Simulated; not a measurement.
The system is TaC.

```
Ta C
1.0
     0.00000    2.22300    2.22300
     2.22300    0.00000    2.22300
     2.22300    2.22300    0.00000
Ta C
1 1
Direct
  0.00000 0.00000 0.00000
  0.50000 0.50000 0.50000
```

```yaml
Program: an electronic-structure code
Task: relaxation of cell and atoms
Functional: PBEsol
Potentials_or_basis: built-in PAW
Cutoff: "420 eV (not typed: the program's choice for these potentials)"
k_mesh: 10 × 10 × 10
Occupations: fermi-dirac, width 0.05 eV
Spin: no spin polarisation
Hubbard_terms: Ta d U = 8 eV
```

At the start: volume 10.99 Å³/atom.

Q: Where does the relaxation end?

A: It ends after 5 steps and the volume is 11.16 Å³/atom (+1.6 %); space group Fm-3m (No. 225, to 0.05 Å).

The path:
| step | energy change (eV) | largest force (eV/Å) | volume (Å³) |
| --- | --- | --- | --- |
| 1 | 0.0000 | 0.0000 | 21.97 |
| 2 | -0.0032 | 0.0000 | 22.52 |
| 3 | -0.0052 | 0.0000 | 22.33 |
| 4 | -0.0052 | 0.0000 | 22.33 |
| 5 | -0.0060 | 0.0000 | 22.33 |

Final structure:
```cif
data_structure
_symmetry_space_group_name_H-M 'P 1'
_symmetry_Int_Tables_number 1
_cell_length_a 3.1607
_cell_length_b 3.1607
_cell_length_c 3.1607
_cell_angle_alpha 60.000
_cell_angle_beta 60.000
_cell_angle_gamma 60.000
_cell_volume 22.33
loop_
_atom_site_label
_atom_site_type_symbol
_atom_site_fract_x
_atom_site_fract_y
_atom_site_fract_z
_atom_site_occupancy
Ta1 Ta 0.00000 0.00000 0.00000 1
C1 C 0.50000 0.50000 0.50000 1
```

Caveat: the plane-wave basis is chosen anew once the cell has moved, so the energies of steps on either side of that aren't comparable; the PAW data sets come from PBE, with cores solved anew for the run's functional, which leaves a small shift of forces and pressure; the U is typed as a test and isn't derived for this compound.

The PBEsol+U cell relaxation behind this (2 atoms in its input) took 3.8 s of wall time on 2 threads of Arm Neoverse V2, with a peak memory of 0.29 GiB. The command was `dft run input.yaml --threads 2 --pin off --max-ram 5120MiB --backend cpu --events-out ev --progress --plain --runs-dir out`. The host was shared, so the time is rough. The program was a development build.
